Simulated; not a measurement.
Crystal: Sn2Pt.

```
Pt Sn
1.0
     0.00000    3.21250    3.21250
     3.21250    0.00000    3.21250
     3.21250    3.21250    0.00000
Pt Sn
1 2
Cartesian
  0.0000 0.0000 0.0000
  4.8187 4.8187 4.8187
  1.6062 1.6062 1.6062
```

Base run:

* Program: an electronic-structure code
* Functional: r2SCAN
* Potentials or basis: all-electron LAPW, scalar-relativistic
* Cutoff: 245 eV
* Density cutoff: 981 eV
* Basis error allowed: 0.002 eV/atom
* k mesh: 7 × 7 × 7
* Occupations: fermi-dirac, width 0.05 eV
* Spin: no spin polarisation

Its results: pressure 3.2 GPa.

Q: The run is repeated on the same cell with these changes: functional from r2SCAN to LDA. What comes out?

A: Pressure -0.9 GPa.

Not every run made on this cell is shown here.

Timing: of two timed runs behind this (inputs of 3 atoms), the shorter needed 15 s of wall time and the longer 20 s, on 2 threads of Arm Neoverse V1. The hosts were shared with other jobs. The program was a development build.
